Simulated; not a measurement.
SmC2, 3 atoms in the cell. Symmetry: I4/mmm, No. 139, tetragonal system. The conventional cell has a = 3.773 Å, b = 3.773 Å, c = 6.361 Å, α = 90.00°, β = 90.00°, γ = 90.00°. Around Sm (site symmetry 4/mmm) lie 10 C at 2.53 to 2.75 Å. Around C (site symmetry 4mm) lie 1 C at 1.29 Å. The cell comes from a database or a generator and needn't be the stable form of this composition.

```yaml
Program: an electronic-structure code
Task: single point
Functional: PBEsol
Potentials_or_basis: built-in PAW
Cutoff: "420 eV (not typed: the program's choice for these potentials)"
k_mesh: 10 × 10 × 10
Occupations: fermi-dirac, width 0.05 eV
Spin: collinear spin, ferromagnetic start
Starting_moments: "[6.5, 0.0, 0.0] μB"
```

Potentials or basis: built-in PAW.

Run with:

```sh
$ dft run input.yaml --threads 2 --pin off --max-ram 5632MiB --backend cpu --events-out ev --progress --plain --runs-dir out
```

Hardware: 2 threads of AMD EPYC 7R43 64-Core Processor (Zen 3) (shared host).

Q: Estimate the wall time of this run.

A: Run time: 15 s on 2 threads of AMD EPYC 7R43 64-Core Processor (Zen 3), on a shared host, peak memory 0.49 GiB. Counts: scf iterations 14, plane waves 879, k points 102, bands 20.
